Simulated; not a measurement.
# Hf2Cu: other elements on the same sites, part 3 of 4

The structure type of Hf2Cu is kept and its elements are changed: Cu → Ag, Hf → Zr; Cu → Au, Hf → Zr. Wanted are volume, gap and formation energy of each.

DFT PBEsol, scalar-relativistic, plane waves, PAW. Earlier steps stand in the parts before.

**8. A loose first relaxation (Zr2Au)**

input.yaml

```yaml
crystal:
  lattice:
    - [-1.5783735117, 1.5783735117, 5.5351809056]
    - [1.5783735117, -1.5783735117, 5.5351809056]
    - [1.5783735117, 1.5783735117, -5.5351809056]
  atoms:
    - { symbol: Zr, position: [0.3442261509, 0.3442261509, 0.0] }
    - { symbol: Zr, position: [0.6557738491, 0.6557738491, 0.0] }
    - { symbol: Au, position: [0.0, 0.0, 0.0] }
basis:
  ecutwfc: 420
kpoints:
  mp_grid: { grid: [8, 8, 8] }
hamiltonian:
  xc: pbesol
scf:
  occupations: { method: gaussian, width: 0.1 }
output:
  forces: true
  stress: true
  eigenvalues: true
relax:
  adjacent_minimum: "off"
  f_tol: 0.05
  max_steps: 60
  cell: { stress_tol: 0.5 }
```

Run with:

```sh
$ dft run input.yaml --threads 1 --pin off --max-ram 2560MiB --backend cpu --events-out ev --progress --plain --runs-dir out
```

The program printed:

```text
Warning: RAYON_NUM_THREADS=1 ignored (pool sized by the plan → 1); use --threads N
basis.fft_grid_basis auto: the FFT boxes are laid along the combinations [[1, 0, 1], [0, 1, 1], [0, 0, 1]] of the cell's own vectors, 3.157, 3.157 and 5.968 Å long. The dense box has 24×24×40 points. Along the cell's own vectors, as sized, it would have 40×40×40, 2.78 times as many. Of the 16 symmetry operations that the crystal satisfies within crystal.symmetry.tolerance (time reversal apart; of a slab, those that keep its plane) the dense box along the cell's own vectors carries 16, and the one as laid loses 12 of those. basis.fft_grid_basis: typed keeps the cell's own vectors: state it where this run's energies or levels are differenced outside the engine with another run's, or held beside a run that keeps those vectors.
Engine: dft, x86_64-unknown-linux-gnu
Pseudopotentials: kind: paw
Pseudopotential: Zr, paw, valence charge 12, recommended cutoff 420 eV (normal), Zr.paw
Pseudopotential: Au, paw, valence charge 19, recommended cutoff 420 eV (normal), Au.paw
Functional definition: PBEsol
  exchange = pbesol_x
  correlation = pbesol_c
Crystal: 3 atoms, lattice volume = 55.158 Å³
Basis set: ecut = 420 eV, 1087 PW (Γ), FFT grids on a1+a3, a2+a3, a3, exchange–correlation on 48×48×80 points (8 copies of the dense FFT grid, shifted against one another)
Bands: 26, of which v1, the nominal top of the filled ones, is band 22 counted from 1 (21 counted from 0)
Symmetry: 16 space group operations
Space group: I4/mmm (ITA 139), of the structure as read, at distance tolerance 3.8e-5 Å
k-points: 59 of 512
Non-local potential: Zr, projectors of the file, l = 0: 3, l = 1: 2, l = 2: 2, l = 3: 2
Non-local potential: Au, projectors of the file, l = 0: 3, l = 1: 2, l = 2: 2, l = 3: 1
PAW form: soft (Blöchl's): semilocal exchange-correlation on the pseudo side does not see the compensation charge
PAW frozen core: Zr, regenerated for the run's functional, and the local potential with it (the file was generated under x = pbe(κ = 0.804, μ = 0.2195149727645171), c = pbe(β = 0.06672455060314922))
PAW frozen core: Au, regenerated for the run's functional, and the local potential with it (the file was generated under x = pbe(κ = 0.804, μ = 0.2195149727645171), c = pbe(β = 0.06672455060314922))
PAW one-centre angular grid: Zr, 590 points (default); XC on 64 Gauss nodes
PAW one-centre angular grid: Au, 590 points (default); XC on 64 Gauss nodes
Initial density: superposition of atomic densities (neutral atoms: chi_scale 0, normalization atom), corrected by the library's trained network
Initial wavefunctions: pseudopotential atomic-orbital guess
Functional: x = pbesol(κ = 0.804, μ = 0.12345679012345678), c = pbesol(β = 0.046)
SCF iter   1: F=—  HF=-21265.308202 eV  |F-HF|=—  |Δ(HF+E_count)|=         —  Δρ=6.60e-3  dr2=1.72e-2  ethr=1.77e-3  ⟨swp⟩=4.3  Hψ=5284  notcnv=0
preconditioner: auto → Kerker (q_TF=auto, 2.617 Å⁻¹)  [metal: Δε(μ)=0.020 eV  Ē_g=14.446 eV  σ=0.100 eV  W_gap=0.11  n_scr=12 (ndim 8)  ℏωp=27.8 eV  f_vac=0.000  D(μ)=1.80/eV (n_scr^D=12)]
SCF iter   2: F=—  HF=-21265.307307 eV  |F-HF|=—  |Δ(HF+E_count)|=   8.95e-4  Δρ=3.83e-3  dr2=6.83e-3  ethr=3.99e-5  ⟨swp⟩=1.5  Hψ=2067  notcnv=0
SCF iter   3: F=—  HF=-21265.306287 eV  |F-HF|=—  |Δ(HF+E_count)|=   1.02e-3  Δρ=4.51e-4  dr2=9.17e-5  ethr=1.59e-5  ⟨swp⟩=2.6  Hψ=2306  notcnv=0
SCF iter   4: F=—  HF=-21265.306272 eV  |F-HF|=—  |Δ(HF+E_count)|=   1.43e-5  Δρ=1.56e-4  dr2=1.44e-5  ethr=2.13e-7  ⟨swp⟩=2.6  Hψ=2688  notcnv=0
SCF iter   5: F=—  HF=-21265.306270 eV  |F-HF|=—  |Δ(HF+E_count)|=   2.27e-6  Δρ=3.20e-5  dr2=3.96e-7  ethr=3.36e-8  ⟨swp⟩=2.1  Hψ=1947  notcnv=0
SCF iter   6: F=-21265.306270 eV  HF=-21265.306270 eV  |F-HF|=1.75e-9  |Δ(HF+E_count)|=   1.08e-8  Δρ=6.06e-6  dr2=1.09e-8  ethr=2.33e-10  ⟨swp⟩=5.6  Hψ=6363  notcnv=0
SCF 1 converged in 6 iterations: F = -21265.306270 eV  dr2 = 1.09e-8
relax step   1: F+E_penalty+E_count = -21265.30627021 eV  Δ(F+E_penalty+E_count) = +0.000e0 eV  max|allowed force component| = 9.721e-1 eV/Å  Δτ_max = 0.0000 Å  P = +18.793 GPa  Ω = 55.158 Å³  (6 SCF iters, dr2 threshold 1.00e-7 eV, accepted)
Crystal: 3 atoms, lattice volume = 63.560 Å³
Basis set: ecut = 420 eV, 1231 PW (Γ), FFT grids on a1+a3, a2+a3, a3, exchange–correlation on 48×48×80 points (8 copies of the dense FFT grid, shifted against one another)
Initial density: handed on by an earlier stage of this run
Initial wavefunctions: those handed on with the density
SCF iter   1: F=—  HF=-21266.015646 eV  |F-HF|=—  |Δ(HF+E_count)|=         —  Δρ=3.04e-2  dr2=1.79e0  ethr=3.10e-3  ⟨swp⟩=6.1  Hψ=6448  notcnv=0
preconditioner: auto → Kerker (q_TF=auto, 2.556 Å⁻¹)  [metal: Δε(μ)=0.042 eV  Ē_g=5.633 eV  σ=0.100 eV  W_gap=0.23  n_scr=20 (ndim 8)  ℏωp=20.3 eV  f_vac=0.000  D(μ)=1.11/eV (n_scr^D=2)]
SCF iter   2: F=—  HF=-21265.707718 eV  |F-HF|=—  |Δ(HF+E_count)|=   3.08e-1  Δρ=1.22e-2  dr2=3.46e-1  ethr=3.10e-3  ⟨swp⟩=2.0  Hψ=2241  notcnv=0  defer=5
SCF iter   3: F=—  HF=-21265.644265 eV  |F-HF|=—  |Δ(HF+E_count)|=   6.35e-2  Δρ=4.88e-3  dr2=2.97e-2  ethr=8.05e-4  ⟨swp⟩=2.0  Hψ=2227  notcnv=0  defer=15
SCF iter   4: F=—  HF=-21265.638179 eV  |F-HF|=—  |Δ(HF+E_count)|=   6.09e-3  Δρ=9.17e-4  dr2=1.73e-3  ethr=6.92e-5  ⟨swp⟩=2.7  Hψ=3221  notcnv=0  defer=12
SCF iter   5: F=—  HF=-21265.637906 eV  |F-HF|=—  |Δ(HF+E_count)|=   2.73e-4  Δρ=2.98e-4  dr2=8.21e-5  ethr=4.03e-6  ⟨swp⟩=2.0  Hψ=2043  notcnv=0  defer=12
SCF iter   6: F=—  HF=-21265.637877 eV  |F-HF|=—  |Δ(HF+E_count)|=   2.90e-5  Δρ=6.57e-5  dr2=5.99e-6  ethr=1.91e-7  ⟨swp⟩=2.0  Hψ=2062  notcnv=0  defer=12
SCF iter   7: F=-21265.637876 eV  HF=-21265.637876 eV  |F-HF|=5.41e-8  |Δ(HF+E_count)|=   1.07e-6  Δρ=9.49e-6  dr2=1.00e-7  ethr=6.98e-10  ⟨swp⟩=4.7  Hψ=6366  notcnv=0
SCF 2 converged in 7 iterations: F = -21265.637876 eV  dr2 = 1.00e-7
relax step   2: F+E_penalty+E_count = -21265.63787638 eV  Δ(F+E_penalty+E_count) = -3.316e-1 eV  max|allowed force component| = 5.027e-1 eV/Å  Δτ_max = 0.0747 Å  P = -4.019 GPa  Ω = 63.560 Å³  energy of the carried Pulay correction = -1.756e-3 eV  (7 SCF iters, dr2 threshold 3.00e-7 eV, accepted)
Crystal: 3 atoms, lattice volume = 62.036 Å³
Basis set: ecut = 420 eV, 1215 PW (Γ), FFT grids on a1+a3, a2+a3, a3, exchange–correlation on 48×48×80 points (8 copies of the dense FFT grid, shifted against one another)
iter 1 solved again at ethr=7.27e-5 eV; its pass at ethr=3.10e-3 eV (dr2=3.12e-2 eV) is discarded
SCF iter   1: F=—  HF=-21265.687596 eV  |F-HF|=—  |Δ(HF+E_count)|=         —  Δρ=5.46e-3  dr2=2.99e-2  ethr=7.27e-5  ⟨swp⟩=1.0  Hψ=7762  notcnv=0
preconditioner: auto → Kerker (q_TF=auto, 2.567 Å⁻¹)  [metal: Δε(μ)=0.005 eV  Ē_g=5.048 eV  σ=0.100 eV  W_gap=0.03  n_scr=20 (ndim 8)  ℏωp=20.6 eV  f_vac=0.000  D(μ)=1.44/eV (n_scr^D=10)]
SCF iter   2: F=—  HF=-21265.681051 eV  |F-HF|=—  |Δ(HF+E_count)|=   6.55e-3  Δρ=1.89e-3  dr2=2.48e-3  ethr=6.95e-5  ⟨swp⟩=2.0  Hψ=1852  notcnv=0
SCF iter   3: F=—  HF=-21265.680453 eV  |F-HF|=—  |Δ(HF+E_count)|=   5.98e-4  Δρ=8.38e-4  dr2=4.32e-4  ethr=5.77e-6  ⟨swp⟩=2.1  Hψ=2024  notcnv=0
SCF iter   4: F=—  HF=-21265.680353 eV  |F-HF|=—  |Δ(HF+E_count)|=   9.99e-5  Δρ=1.11e-4  dr2=1.76e-5  ethr=1.01e-6  ⟨swp⟩=2.0  Hψ=2799  notcnv=0
SCF iter   5: F=—  HF=-21265.680350 eV  |F-HF|=—  |Δ(HF+E_count)|=   2.97e-6  Δρ=2.20e-5  dr2=5.52e-7  ethr=4.08e-8  ⟨swp⟩=2.0  Hψ=1749  notcnv=0
SCF iter   6: F=-21265.680350 eV  HF=-21265.680350 eV  |F-HF|=1.57e-8  |Δ(HF+E_count)|=   1.25e-7  Δρ=4.22e-6  dr2=2.46e-8  ethr=6.98e-10  ⟨swp⟩=5.1  Hψ=5929  notcnv=0
the search or the solves at the SCF's close seem to have found levels that the self-consistency loop had missed (the run counts 1). By its estimate they hold under 1e-12 electrons; where the run keeps them, the occupations were computed again with them
SCF 3 converged in 6 iterations: F = -21265.680350 eV  dr2 = 2.46e-8
relax step   3: F+E_penalty+E_count = -21265.68034993 eV  Δ(F+E_penalty+E_count) = -4.247e-2 eV  max|allowed force component| = 7.003e-3 eV/Å  Δτ_max = 0.0324 Å  P = -1.064 GPa  Ω = 62.036 Å³  energy of the carried Pulay correction = -1.456e-3 eV  (6 SCF iters, dr2 threshold 3.00e-7 eV, accepted)
Crystal: 3 atoms, lattice volume = 61.427 Å³
iter 1 solved again at ethr=3.46e-5 eV; its pass at ethr=3.10e-3 eV (dr2=1.49e-2 eV) is discarded
SCF iter   1: F=—  HF=-21265.684893 eV  |F-HF|=—  |Δ(HF+E_count)|=         —  Δρ=2.51e-3  dr2=1.56e-2  ethr=3.46e-5  ⟨swp⟩=1.0  Hψ=6298  notcnv=0
preconditioner: auto → Kerker (q_TF=auto, 2.571 Å⁻¹)  [metal: Δε(μ)=0.025 eV  Ē_g=5.109 eV  σ=0.100 eV  W_gap=0.14  n_scr=20 (ndim 8)  ℏωp=20.7 eV  f_vac=0.000  D(μ)=1.45/eV (n_scr^D=10)]
SCF iter   2: F=—  HF=-21265.682701 eV  |F-HF|=—  |Δ(HF+E_count)|=   2.19e-3  Δρ=9.82e-4  dr2=3.29e-3  ethr=3.46e-5  ⟨swp⟩=1.5  Hψ=1577  notcnv=0
SCF iter   3: F=—  HF=-21265.682169 eV  |F-HF|=—  |Δ(HF+E_count)|=   5.32e-4  Δρ=4.10e-4  dr2=4.57e-4  ethr=7.64e-6  ⟨swp⟩=1.9  Hψ=1661  notcnv=0
SCF iter   4: F=—  HF=-21265.682075 eV  |F-HF|=—  |Δ(HF+E_count)|=   9.43e-5  Δρ=7.55e-5  dr2=6.88e-6  ethr=1.06e-6  ⟨swp⟩=2.0  Hψ=1998  notcnv=0
SCF iter   5: F=—  HF=-21265.682070 eV  |F-HF|=—  |Δ(HF+E_count)|=   4.47e-6  Δρ=1.54e-5  dr2=3.00e-7  ethr=6.98e-10  ⟨swp⟩=3.9  Hψ=7117  notcnv=0
SCF iter   6: F=-21265.682070 eV  HF=-21265.682070 eV  |F-HF|=3.14e-9  |Δ(HF+E_count)|=   6.91e-8  Δρ=2.84e-6  dr2=6.89e-9  ethr=6.97e-10  ⟨swp⟩=2.2  Hψ=5082  notcnv=0
SCF 4 converged in 6 iterations: F = -21265.682070 eV  dr2 = 6.89e-9
relax step   4: F+E_penalty+E_count = -21265.68207029 eV  Δ(F+E_penalty+E_count) = -1.720e-3 eV  max|allowed force component| = 1.551e-2 eV/Å  Δτ_max = 0.0010 Å  P = +0.229 GPa  Ω = 61.427 Å³  energy of the carried Pulay correction = -1.334e-3 eV  (6 SCF iters, dr2 threshold 3.00e-7 eV, accepted)
Basis set: ecut = 420 eV, 1215 PW (Γ), FFT grids on a1+a3, a2+a3, a3, exchange–correlation on 48×48×90 points (8 copies of the dense FFT grid, shifted against one another)
Initial wavefunctions: pseudopotential atomic-orbital guess (no wavefunctions were taken with the density)
iter 1 solved again at ethr=2.70e-8 eV; its pass at ethr=3.10e-3 eV (dr2=1.16e-5 eV) is discarded
SCF iter   1: F=—  HF=-21265.683414 eV  |F-HF|=—  |Δ(HF+E_count)|=         —  Δρ=4.96e-4  dr2=4.62e-6  ethr=2.70e-8  ⟨swp⟩=3.1  Hψ=9920  notcnv=0
preconditioner: auto → Kerker (q_TF=auto, 2.571 Å⁻¹)  [metal: Δε(μ)=0.019 eV  Ē_g=5.160 eV  σ=0.100 eV  W_gap=0.11  n_scr=20 (ndim 8)  ℏωp=20.7 eV  f_vac=0.000  D(μ)=1.40/eV (n_scr^D=10)]
SCF iter   2: F=—  HF=-21265.683451 eV  |F-HF|=—  |Δ(HF+E_count)|=   3.70e-5  Δρ=2.52e-4  dr2=1.23e-6  ethr=1.07e-8  ⟨swp⟩=1.0  Hψ=1534  notcnv=0
SCF iter   3: F=—  HF=-21265.683470 eV  |F-HF|=—  |Δ(HF+E_count)|=   1.81e-5  Δρ=1.24e-5  dr2=1.91e-8  ethr=2.86e-9  ⟨swp⟩=2.1  Hψ=2765  notcnv=0
SCF iter   4: F=-21265.683470 eV  HF=-21265.683470 eV  |F-HF|=2.73e-10  |Δ(HF+E_count)|=   2.65e-8  Δρ=1.50e-6  dr2=5.36e-10  ethr=6.98e-12  ⟨swp⟩=4.5  Hψ=5698  notcnv=0
SCF 5 converged in 4 iterations: F = -21265.683470 eV  dr2 = 5.36e-10
relax step   5: F+E_penalty+E_count = -21265.68346963 eV  Δ(F+E_penalty+E_count) = -1.399e-3 eV  max|allowed force component| = 1.565e-2 eV/Å  Δτ_max = 0.0000 Å  P = +0.234 GPa  Ω = 61.427 Å³  stress off target by 2.44e-1 GPa  SCF on the basis re-selected at this cell (its energy is not comparable with the rows above)  (4 SCF iters)
basis re-selected at this cell: Δ(F+E_penalty+E_count) = -1.399e-3 eV, ΔP = +0.005 GPa vs the last step (what re-selecting the basis moved, of the pressure what is left beyond the Pulay correction that the steps carried, after the strain that the cell walked since its last selection, with what the two solves' SCF thresholds leave and, on support functions, any second-order correction that the steps lacked; it is no measure of the basis error at this ecutwfc). The dense FFT grid was sized anew with the basis: this SCF ran on 24×24×45 points, the steps before it on 24×24×40, so part of this shift can come from that change (see relax.cell in the input reference). This SCF's stress stands 2.44e-1 GPa from its target on what of the cell is left free (relax.cell.stress_tol is 5.00e-1 GPa) and its largest allowed force component is 1.57e-2 eV/Å (relax.f_tol is 5.00e-2 eV/Å): within both
SCF converged after 4 iterations
Free energy (F): -21265.683470 eV
Harris-Foulkes:  -21265.683470 eV  (|F-HF|=2.73e-10)
Internal energy: -21265.676483 eV  (E = F + TS)
E sigma→0 (E₀):  -21265.679976 eV
Entropy (-TS):   -0.006987 eV (-2.329 meV/atom)
Fermi energy:    16.500014 eV
--- Per-component energies (eV) ---
  E_band       = -439.134020
  E_kinetic    = 1271.084621
  E_local      = -3462.418653  (includes V_loc(G=0)·N_el)
  E_nonlocal   = 237.360932
  E_hartree    = 1348.701348
  E_xc         = -549.091404
  E_vxc        = -657.371158  (∫ρ·V_xc dr)
  E_paw        = -15364.393710  (= ΣΔE_a)
  E_vpaw       = -525.194373  (= ΣTr[D̂ρ^β])
  E_aug_tail   = 0.001411  (compensation charges beyond the density's cutoff)
  E_ewald      = -4747.561947
  E_core_change = 0.640920  (= ΣΔE_core)
  E_smearing   = -0.006987  (= −TS)
  E_closure    = -0.000000  (closes the sum)
  Σ components = -21265.683470   (vs F -21265.683470, Δ=0.00e0)
--- Forces (eV/Å), atoms counted from 1 ---
  atom   1  Zr    -0.00000000    -0.00000000     0.01565001
  atom   2  Zr     0.00000000     0.00000000    -0.01565001
  atom   3  Au    -0.00000000     0.00000000    -0.00000000
  max |Σ_I F_I| component: 3.47e-18 eV/Å
--- Stress (GPa, compression-positive) ---
        0.243834       0.000000      -0.000000
        0.000000       0.243834      -0.000000
        0.000000       0.000000       0.214767
  P = ⅓ Tr σ = 0.2341 GPa (2.341 kbar)
--- Band table (eV; the first three rows and the last of 59) ---
  k-point 0: bands = ["-89.8873", "-41.2556", "-41.2556", "-41.2191", "-32.3943", "-32.2557", "-10.7165", "-10.3071", "-10.3071", "-10.1242", "-10.0533", "-10.0533", "8.6784", "10.4354", "10.8207", "11.8043", "11.8043", "12.1953", "13.2258", "14.5315", "15.9555", "17.1304", "18.1979", "18.1979", "18.9675", "19.0436"]
  k-point 1: bands = ["-89.8872", "-41.2590", "-41.2588", "-41.2184", "-32.3734", "-32.2547", "-10.6915", "-10.3878", "-10.3764", "-10.1408", "-10.1001", "-10.0778", "9.2442", "10.6663", "11.0520", "11.6053", "11.6294", "11.9547", "13.8754", "14.9538", "15.5149", "17.2015", "17.4264", "18.0368", "18.0460", "18.7328"]
  k-point 2: bands = ["-89.8868", "-41.2671", "-41.2668", "-41.2167", "-32.3233", "-32.2523", "-10.6682", "-10.5401", "-10.4695", "-10.2995", "-10.2115", "-10.0758", "10.5399", "11.2377", "11.2976", "11.3315", "11.4145", "11.5048", "14.9143", "15.2460", "15.6160", "17.0177", "17.3810", "17.4777", "18.2197", "18.2914"]
  k-point 58: bands = ["-89.8873", "-41.2556", "-41.2556", "-41.2191", "-32.3881", "-32.2621", "-10.6273", "-10.3090", "-10.3090", "-10.2222", "-10.0512", "-10.0512", "9.2963", "10.3835", "10.8145", "11.7939", "11.8028", "11.8028", "12.2007", "15.0369", "15.8640", "16.5175", "17.3406", "17.3406", "19.4395", "19.5192"]
--- Relaxed structure (4 steps of the walk, 4 accepted, 1 SCFs on fresh bases) ---
  F+E_penalty+E_count = -21265.68346963 eV   max|allowed force component| = 1.565e-2 eV/Å   (the final SCF, on the basis selected at the relaxed cell)
  cell:  # Å, volume = 61.4267 Å³
    - [-1.63494857043953, 1.63494857043953, 5.744989050134203]
    - [1.63494857043953, -1.63494857043953, 5.744989050134203]
    - [1.63494857043953, 1.63494857043953, -5.744989050134203]
  atoms:
    - { symbol: Zr, position: [0.34031575363314304, 0.34031575363314304, 8.244233502280658e-35] }
    - { symbol: Zr, position: [0.6596842463668571, 0.6596842463668571, 1.6860510559520905e-34] }
    - { symbol: Au, position: [-4.2439529025606232e-19, -4.2439529025606237e-19, -7.975780600149152e-35] }
```

Run time: 14 s. Hardware: 1 thread of Intel Xeon 6975P-C (Granite Rapids), shared host; peak memory 0.45 GiB.

Step by step:

```
step  energy from step 1 (eV/cell)  largest force component (eV/Å)  pressure (GPa)  volume (Å³)
   1                        0.0000                          0.9721           18.79        55.16
   2                       -0.3316                          0.5027           -4.02        63.56
   3                       -0.3741                          0.0070           -1.06        62.04
   4                       -0.3758                          0.0155            0.23        61.43
   5                       -0.3772                          0.0157            0.23        61.43
```

Step 1 is the start. Step 5 repeats the geometry before it on a plane-wave basis chosen anew for that cell, so its energy need not be comparable with the rows above.

Lengths and angles in the start's conventional setting:

|  | before | after | change |
| --- | --- | --- | --- |
| a (Å) | 3.157 | 3.270 | +3.6 % |
| b (Å) | 3.157 | 3.270 | +3.6 % |
| c (Å) | 11.070 | 11.490 | +3.8 % |
| volume (Å³/atom) | 18.39 | 20.48 | +11.4 % |
| shortest distance (Å) | 2.821 | 2.952 | +4.6 % |
| space group (0.01 Å) | I4/mmm | I4/mmm | same |

Forces and stress were held to the start's 16 operations: a distortion of lower symmetry was not tested.

[end of part 3 of 4]
